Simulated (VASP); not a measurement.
**HgS: single point with PBE**

The system is HgS.

```xyz
2
Lattice="0.0000 2.9259 2.9259 2.9259 0.0000 2.9259 2.9259 2.9259 0.0000" Properties=species:S:1:pos:R:3 pbc="T T T"
Hg    0.0000    0.0000    0.0000
S     4.3888    4.3888    4.3888
```

Measurements of this composition are mostly on another form, of space group No. 152.

```json
{
  "Program": "VASP 6.6.1",
  "Task": "single point",
  "Functional": "PBE",
  "Potentials or basis": "VASP PAW PBE potentials, release 64 (Hg, S)",
  "Cutoff": "520 eV",
  "k mesh": "8 × 8 × 8",
  "Occupations": "gaussian, width 0.012 eV",
  "Spin": "no spin polarisation",
  "Further INCAR settings": "ALGO = Fast; EDIFF = 1e-07; NBANDS = 16"
}
```

```yaml
Pressure: 4.6 GPa
Band_gap_on_the_k_mesh: none (metal or under the smearing width)
```

Levels at points of the mesh, in eV from the Fermi level:
```
           k point  band 7  band 8  band 9  band 10  band 11  band 12
(0.00, 0.00, 0.00)   -0.45    0.00    0.00     0.00     6.02     6.02
(0.50, 0.00, 0.00)   -5.53   -0.98   -0.98     1.60     6.76     6.76
(0.50, 0.50, 0.00)   -4.87   -2.34   -2.34     3.22     3.43     8.56
```

Wall time 16 s on 1 thread of Intel(R) Xeon(R) Platinum 8488C (Sapphire Rapids), with other jobs on the host, peak memory 0.18 GiB.

The run has no spin-orbit coupling, so splittings on Hg are missing.
